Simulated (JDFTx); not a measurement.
# RbCl (Fm-3m) in JDFTx: a series of runs

One crystal, RbCl, is run at these levels: LDA; tasks: equation of state.

All numbers are computed with JDFTx 1.7.0 (patched build); they aren't measurements. Logs are shortened: lines on timing, memory, paths and dates and some standing lists are left out, and cuts for length are marked. The log counts tension as positive stress, the text compression.

## (1) The crystal as given

The structure is cubic, space group Fm-3m (No. 225). The conventional cell has a = 6.548 Å, b = 6.548 Å, c = 6.548 Å, α = 90.00°, β = 90.00°, γ = 90.00°. Rb (site symmetry m-3m) is surrounded by 6 Cl at 3.27 Å. Cl (site symmetry m-3m) is surrounded by 6 Rb at 3.27 Å.

## (2) Equation of state, LDA, 32.99 Å³/atom (volume scaled by 0.94)

RbCl.in reads:

```
lattice \
    0.0000000000     3.2071649199     3.2071649199 \
    3.2071649199     0.0000000000     3.2071649199 \
    3.2071649199     3.2071649199     0.0000000000
latt-scale 1.889726124626 1.889726124626 1.889726124626
coords-type Lattice
ion Rb     0.0000000000     0.0000000000     0.0000000000 1
ion Cl     0.5000000000     0.5000000000     0.5000000000 1

ion-species pseudo/Rb.upf
ion-species pseudo/Cl.upf
elec-cutoff 28 224
elec-ex-corr lda-PW
kpoint-folding 7 7 7
elec-smearing Fermi 0.0018374661
elec-n-bands 14
electronic-SCF nIterations 100 energyDiffThreshold 1e-09
electronic-minimize nIterations 30 energyDiffThreshold 1e-7
forces-output-coords Cartesian

dump-name run.$VAR
dump End Ecomponents EigStats BandEigs Kpoints Forces Stress
```

Potentials or basis: PseudoDojo-SR-LDA-0.4.1-standard with smoothed tails.

On the command line:

```sh
jdftx -c 2 -i RbCl.in -o RbCl.out
```

What it wrote:

```text
*************** JDFTx 1.7.0 (patched build) ***************

Input parsed successfully to the following command list (including defaults):
[... the input with its defaults ...]

---------- Setting up symmetries ----------

Found 48 point-group symmetries of the bravais lattice
Found 48 space-group symmetries with basis
Applied RMS atom displacement 0 bohrs to make symmetries exact.

---------- Initializing the Grid ----------
R =
[            0      6.06066      6.06066  ]
[      6.06066            0      6.06066  ]
[      6.06066      6.06066            0  ]
unit cell volume = 445.236
G =
[  -0.518358   0.518358   0.518358  ]
[   0.518358  -0.518358   0.518358  ]
[   0.518358   0.518358  -0.518358  ]
Minimum fftbox size, Smin = [  60  60  60  ]
Chosen fftbox size, S = [  60  60  60  ]

---------- Initializing tighter grid for wavefunction operations ----------
R =
[            0      6.06066      6.06066  ]
[      6.06066            0      6.06066  ]
[      6.06066      6.06066            0  ]
unit cell volume = 445.236
G =
[  -0.518358   0.518358   0.518358  ]
[   0.518358  -0.518358   0.518358  ]
[   0.518358   0.518358  -0.518358  ]
Minimum fftbox size, Smin = [  44  44  44  ]
Chosen fftbox size, S = [  48  48  48  ]

---------- Exchange Correlation functional ----------
Initalized Slater LDA exchange.
Initalized Perdew-Wang LDA correlation.

---------- Setting up pseudopotentials ----------
Width of ionic core gaussian charges (only for fluid interactions / plotting) set to 0

Reading pseudopotential file 'pseudo/Rb.upf':
  'Rb' pseudopotential, 'SLA  PW   NOGX NOGC' functional
  Generated using ONCVPSP code by D. R. Hamann
  9 valence electrons, 3 orbitals, 6 projectors, 1001 radial grid points, with lMax = 2
    4S    l: 0   occupation:  2.0   eigenvalue: -1.174891
    4P    l: 1   occupation:  6.0   eigenvalue: -0.589196
    5S    l: 0   occupation:  1.0   eigenvalue: -0.086836
  WARNING: large normalization error in atomic orbital 2s (integral: 0.980017).
  Core radius for overlap checks: 1.88 bohrs.

Reading pseudopotential file 'pseudo/Cl.upf':
  'Cl' pseudopotential, 'SLA  PW   NOGX NOGC' functional
  Generated using ONCVPSP code by D. R. Hamann
  7 valence electrons, 2 orbitals, 6 projectors, 1001 radial grid points, with lMax = 2
    3S    l: 0   occupation:  2.0   eigenvalue: -0.760433
    3P    l: 1   occupation:  5.0   eigenvalue: -0.319777
  Core radius for overlap checks: 1.71 bohrs.

Initialized 2 species with 2 total atoms.

Folded 1 k-points by 7x7x7 to 343 k-points.

---------- Setting up k-points, bands, fillings ----------
Reduced to 20 k-points under symmetry.
Computing the number of bands and number of electrons
Calculating initial fillings.
nElectrons:  16.000000   nBands: 14   nStates: 20

----- Setting up reduced wavefunction bases (one per k-point) -----
average nbasis = 3152.213 , ideal nbasis = 3150.805

---------- Setting up ewald sum ----------
Optimum gaussian width for ewald sums = 2.752648 bohr.
Real space sum over 1331 unit cells with max indices [  5  5  5  ]
Reciprocal space sum over 2197 terms with max indices [  6  6  6  ]

---------- Allocating electronic variables ----------
Initializing wave functions:  linear combination of atomic orbitals
Note: number of bands (14) exceeds available atomic orbitals (9)
Rb pseudo-atom occupations:   s ( 2 1 )  p ( 6 )
Cl pseudo-atom occupations:   s ( 2 )  p ( 5 )
	FillingsUpdate:  mu: +0.199163195  nElectrons: 16.000000
LCAOMinimize: Iter:   0  F: -39.5800173952855161  |grad|_K:  3.395e-03  alpha:  1.000e+00
	FillingsUpdate:  mu: +0.191390920  nElectrons: 16.000000
LCAOMinimize: Iter:   1  F: -39.5968390062002840  |grad|_K:  1.153e-04  alpha:  6.333e-01  linmin: -2.078e-01  cgtest:  7.536e-01
LCAOMinimize: Encountered beta<0, resetting CG.
	FillingsUpdate:  mu: +0.191128526  nElectrons: 16.000000
LCAOMinimize: Iter:   2  F: -39.5968556598610348  |grad|_K:  1.237e-05  alpha:  6.392e-01  linmin:  2.186e-02  cgtest: -4.477e-02
	FillingsUpdate:  mu: +0.191123004  nElectrons: 16.000000
LCAOMinimize: Iter:   3  F: -39.5968559147668273  |grad|_K:  1.100e-06  alpha:  8.553e-01  linmin:  1.798e-03  cgtest:  7.700e-02
	FillingsUpdate:  mu: +0.191124481  nElectrons: 16.000000
LCAOMinimize: Iter:   4  F: -39.5968559167310232  |grad|_K:  2.241e-07  alpha:  8.288e-01  linmin:  5.220e-06  cgtest:  2.444e-04
LCAOMinimize: Converged (|Delta F|<1.000000e-06 for 2 iters).

-------- Electronic minimization -----------
Will mix electronic density at each iteration.
	FillingsUpdate:  mu: +0.191124481  nElectrons: 16.000000
	FillingsUpdate:  mu: +0.177343965  nElectrons: 16.000000
SCF: Cycle:  0   F: -39.612521335940812   dF: -1.567e-02   |Residual|: 1.002e-01   |deigs|: 1.739e-01
	FillingsUpdate:  mu: +0.100000000  nElectrons: 16.000000
SCF: Cycle:  1   F: -39.630900084081496   dF: -1.838e-02   |Residual|: 1.902e-02   |deigs|: 1.984e-02
	FillingsUpdate:  mu: +0.100000000  nElectrons: 16.000000
SCF: Cycle:  2   F: -39.631835510738185   dF: -9.354e-04   |Residual|: 5.721e-03   |deigs|: 4.728e-03
	FillingsUpdate:  mu: +0.100000000  nElectrons: 16.000000
SCF: Cycle:  3   F: -39.631847020692888   dF: -1.151e-05   |Residual|: 9.402e-04   |deigs|: 7.928e-04
	FillingsUpdate:  mu: +0.100000000  nElectrons: 16.000000
SCF: Cycle:  4   F: -39.631849074377357   dF: -2.054e-06   |Residual|: 3.794e-04   |deigs|: 3.027e-04
	FillingsUpdate:  mu: +0.100000000  nElectrons: 16.000000
SCF: Cycle:  5   F: -39.631849618632494   dF: -5.443e-07   |Residual|: 6.335e-05   |deigs|: 2.085e-04
	FillingsUpdate:  mu: +0.100000000  nElectrons: 16.000000
SCF: Cycle:  6   F: -39.631849829751282   dF: -2.111e-07   |Residual|: 3.613e-05   |deigs|: 2.485e-04
	FillingsUpdate:  mu: +0.100000000  nElectrons: 16.000000
SCF: Cycle:  7   F: -39.631849917152707   dF: -8.740e-08   |Residual|: 1.587e-05   |deigs|: 1.536e-04
	FillingsUpdate:  mu: +0.100000000  nElectrons: 16.000000
SCF: Cycle:  8   F: -39.631849955798423   dF: -3.865e-08   |Residual|: 6.175e-06   |deigs|: 1.665e-04
	FillingsUpdate:  mu: +0.100000000  nElectrons: 16.000000
SCF: Cycle:  9   F: -39.631849970686140   dF: -1.489e-08   |Residual|: 6.122e-06   |deigs|: 7.600e-05
	FillingsUpdate:  mu: +0.100000000  nElectrons: 16.000000
SCF: Cycle: 10   F: -39.631849978088482   dF: -7.402e-09   |Residual|: 1.844e-06   |deigs|: 1.053e-04
	FillingsUpdate:  mu: +0.100000000  nElectrons: 16.000000
SCF: Cycle: 11   F: -39.631849980360286   dF: -2.272e-09   |Residual|: 5.780e-07   |deigs|: 5.356e-05
	FillingsUpdate:  mu: +0.100000000  nElectrons: 16.000000
SCF: Cycle: 12   F: -39.631849981750356   dF: -1.390e-09   |Residual|: 2.261e-07   |deigs|: 4.725e-05
	FillingsUpdate:  mu: +0.100000000  nElectrons: 16.000000
SCF: Cycle: 13   F: -39.631849982078954   dF: -3.286e-10   |Residual|: 1.490e-07   |deigs|: 2.890e-05
	FillingsUpdate:  mu: +0.100000000  nElectrons: 16.000000
SCF: Cycle: 14   F: -39.631849982334323   dF: -2.554e-10   |Residual|: 3.964e-07   |deigs|: 5.489e-05
SCF: Converged (|Delta E|<1.000000e-09 for 2 iters).

Setting wave functions to eigenvectors of Hamiltonian

# Stress tensor in Cartesian coordinates [Eh/a0^3]:
[  1.29522e-05            0            0  ]
[            0  1.29522e-05            0  ]
[            0            0  1.29522e-05  ]

# Ionic positions in lattice coordinates:
ion Rb   0.000000000000000   0.000000000000000   0.000000000000000 1
ion Cl   0.500000000000000   0.500000000000000   0.500000000000000 1

# Forces in Cartesian coordinates:
force Rb   0.000000000000000  -0.000000000000000  -0.000000000000000 1
force Cl  -0.000000000000000   0.000000000000000   0.000000000000000 1

# Energy components:
   Eewald =      -30.2499236707378287
       EH =        7.4464700186108876
     Eloc =      -23.2708980090109314
      Enl =        1.0631692395439314
      Exc =      -11.5286961308779521
 Exc_core =        4.0207078366126723
       KE =       12.8873207335249038
-------------------------------------
     Etot =      -39.6318499823343160
       TS =        0.0000000000000056
-------------------------------------
        F =      -39.6318499823343231

IonicMinimize: Iter:   0  F: -39.631849982334323  |grad|_K:        nan
IonicMinimize: None of the convergence criteria satisfied after 0 iterations.

#--- Lowdin population analysis ---
# oxidation-state Rb +0.747
# oxidation-state Cl -0.681

Dumping 'run.eigStats' ...
	eMin: -0.822445 at state 0 ( [ +0.000000 +0.000000 +0.000000 ] spin 0 )
	HOMO: +0.048381 at state 0 ( [ +0.000000 +0.000000 +0.000000 ] spin 0 )
	mu  : +0.100000
	LUMO: +0.224447 at state 0 ( [ +0.000000 +0.000000 +0.000000 ] spin 0 )
	eMax: +0.488955 at state 13 ( [ +0.000000 +0.285714 -0.285714 ] spin 0 )
	HOMO-LUMO gap: +0.176066
	Optical gap  : +0.176066 at state 0 ( [ +0.000000 +0.000000 +0.000000 ] spin 0 )
Done!
[note: mu as printed may lie anywhere between the filled and the empty levels]
```

Wall time 68 s (2 threads of Arm Neoverse N1, shared host); peak memory 0.11 GiB.

Results:

```yaml
Free_energy: -1078.4376 eV
Pressure: -0.4 GPa
Band_gap_on_the_k_mesh: 4.79 eV, direct
Loewdin_charges: Rb +0.75; Cl -0.68 e
```

## (3) Equation of state, LDA, 33.69 Å³/atom (volume scaled by 0.96)

RbCl.in: that of step 2 with these lines changed.

```diff
@@ -1,5 +1,5 @@
 lattice \
-    0.0000000000     3.2071649199     3.2071649199 \
-    3.2071649199     0.0000000000     3.2071649199 \
-    3.2071649199     3.2071649199     0.0000000000
+    0.0000000000     3.2297513325     3.2297513325 \
+    3.2297513325     0.0000000000     3.2297513325 \
+    3.2297513325     3.2297513325     0.0000000000
 latt-scale 1.889726124626 1.889726124626 1.889726124626
```

Potentials or basis: PseudoDojo-SR-LDA-0.4.1-standard with smoothed tails.

On the command line:

```sh
jdftx -c 2 -i RbCl.in -o RbCl.out
```

Run time: 63 s. Hardware: 2 threads of Arm Neoverse N1, shared host; peak memory 0.11 GiB.

It converged, with:

- Free energy: -1078.4327 eV
- Pressure: -0.8 GPa
- Band gap on the k mesh: 4.72 eV, direct
- Loewdin charges: Rb +0.75; Cl -0.68 e

## (4) Equation of state, LDA, 34.39 Å³/atom (volume scaled by 0.98)

RbCl.in: that of step 3 with these lines changed.

```diff
@@ -1,5 +1,5 @@
 lattice \
-    0.0000000000     3.2297513325     3.2297513325 \
-    3.2297513325     0.0000000000     3.2297513325 \
-    3.2297513325     3.2297513325     0.0000000000
+    0.0000000000     3.2520261836     3.2520261836 \
+    3.2520261836     0.0000000000     3.2520261836 \
+    3.2520261836     3.2520261836     0.0000000000
 latt-scale 1.889726124626 1.889726124626 1.889726124626
```

On the command line:

```sh
jdftx -c 2 -i RbCl.in -o RbCl.out
```

Run time: 61 s. Hardware: 2 threads of Arm Neoverse N1, shared host; peak memory 0.11 GiB.

Results (log left out):

- Free energy: -1078.4245 eV
- Pressure: -1.1 GPa
- Band gap on the k mesh: 4.66 eV, direct
- Loewdin charges: Rb +0.75; Cl -0.69 e

## (5) Equation of state, LDA, 35.09 Å³/atom

RbCl.in: that of step 4 with these lines changed.

```diff
@@ -1,5 +1,5 @@
 lattice \
-    0.0000000000     3.2520261836     3.2520261836 \
-    3.2520261836     0.0000000000     3.2520261836 \
-    3.2520261836     3.2520261836     0.0000000000
+    0.0000000000     3.2740000000     3.2740000000 \
+    3.2740000000     0.0000000000     3.2740000000 \
+    3.2740000000     3.2740000000     0.0000000000
 latt-scale 1.889726124626 1.889726124626 1.889726124626
```

On the command line:

```sh
jdftx -c 2 -i RbCl.in -o RbCl.out
```

Run time: 63 s. Hardware: 2 threads of Arm Neoverse N1, shared host; peak memory 0.11 GiB.

It converged, with:

| Quantity | Value |
| --- | --- |
| Free energy | -1078.4135 eV |
| Pressure | -1.4 GPa |
| Band gap on the k mesh | 4.60 eV, direct |
| Loewdin charges | Rb +0.75; Cl -0.69 e |

Caveat: an odd mesh through Γ misses points on the zone boundary, where band edges often lie.

## (6) Equation of state, LDA, 35.80 Å³/atom (volume scaled by 1.02)

RbCl.in: that of step 5 with these lines changed.

```diff
@@ -1,5 +1,5 @@
 lattice \
-    0.0000000000     3.2740000000     3.2740000000 \
-    3.2740000000     0.0000000000     3.2740000000 \
-    3.2740000000     3.2740000000     0.0000000000
+    0.0000000000     3.2956827511     3.2956827511 \
+    3.2956827511     0.0000000000     3.2956827511 \
+    3.2956827511     3.2956827511     0.0000000000
 latt-scale 1.889726124626 1.889726124626 1.889726124626
```

Potentials or basis: PseudoDojo-SR-LDA-0.4.1-standard with smoothed tails.

On the command line:

```sh
jdftx -c 2 -i RbCl.in -o RbCl.out
```

Wall time 67 s (2 threads of Arm Neoverse N1, shared host); peak memory 0.11 GiB.

Results (log left out):

- Free energy: -1078.4000 eV
- Pressure: -1.7 GPa
- Band gap on the k mesh: 4.54 eV, direct
- Loewdin charges: Rb +0.75; Cl -0.69 e

Caveat: an odd mesh through Γ misses points on the zone boundary, where band edges often lie.

## (7) Equation of state, LDA, 36.50 Å³/atom (volume scaled by 1.04)

RbCl.in: that of step 6 with these lines changed.

```diff
@@ -1,5 +1,5 @@
 lattice \
-    0.0000000000     3.2956827511     3.2956827511 \
-    3.2956827511     0.0000000000     3.2956827511 \
-    3.2956827511     3.2956827511     0.0000000000
+    0.0000000000     3.3170838881     3.3170838881 \
+    3.3170838881     0.0000000000     3.3170838881 \
+    3.3170838881     3.3170838881     0.0000000000
 latt-scale 1.889726124626 1.889726124626 1.889726124626
```

On the command line:

```sh
jdftx -c 2 -i RbCl.in -o RbCl.out
```

Wall time 68 s (2 threads of Arm Neoverse N1, shared host); peak memory 0.11 GiB.

It converged, with:

| Property | Result |
| --- | --- |
| Free energy | -1078.3844 eV |
| Pressure | -1.9 GPa |
| Band gap on the k mesh | 4.48 eV, direct |
| Loewdin charges | Rb +0.75; Cl -0.69 e |

Caveat: an odd mesh through Γ misses points on the zone boundary, where band edges often lie.

## (8) Equation of state, LDA, 37.20 Å³/atom (volume scaled by 1.06)

RbCl.in: that of step 7 with these lines changed.

```diff
@@ -1,5 +1,5 @@
 lattice \
-    0.0000000000     3.3170838881     3.3170838881 \
-    3.3170838881     0.0000000000     3.3170838881 \
-    3.3170838881     3.3170838881     0.0000000000
+    0.0000000000     3.3382123806     3.3382123806 \
+    3.3382123806     0.0000000000     3.3382123806 \
+    3.3382123806     3.3382123806     0.0000000000
 latt-scale 1.889726124626 1.889726124626 1.889726124626
```

On the command line:

```sh
jdftx -c 2 -i RbCl.in -o RbCl.out
```

Run time: 64 s. Hardware: 2 threads of Arm Neoverse N1, shared host; peak memory 0.13 GiB.

The run converged. Its results:

| Property | Result |
| --- | --- |
| Free energy | -1078.3668 eV |
| Pressure | -2.1 GPa |
| Band gap on the k mesh | 4.42 eV, direct |
| Loewdin charges | Rb +0.75; Cl -0.69 e |

Caveat: an odd mesh through Γ misses points on the zone boundary, where band edges often lie.

## (9) Equation of state, LDA

Potentials or basis: PseudoDojo-SR-LDA-0.4.1-standard with smoothed tails.

This step only gathers the single runs of the series.

What came out:

```
Equilibrium volume : 32.43 Å³/atom (rough: see the caveat)
Bulk modulus       : 22 GPa (rough)
```

Energy against volume, from the lowest point:
| volume (Å³/atom) | energy (meV/atom) |
| --- | --- |
| 32.989 | 0.00 |
| 33.690 | 2.45 |
| 34.392 | 6.53 |
| 35.094 | 12.04 |
| 35.796 | 18.78 |
| 36.498 | 26.61 |
| 37.200 | 35.38 |

Caveat: the minimum lies near or beyond the end of the volumes run.
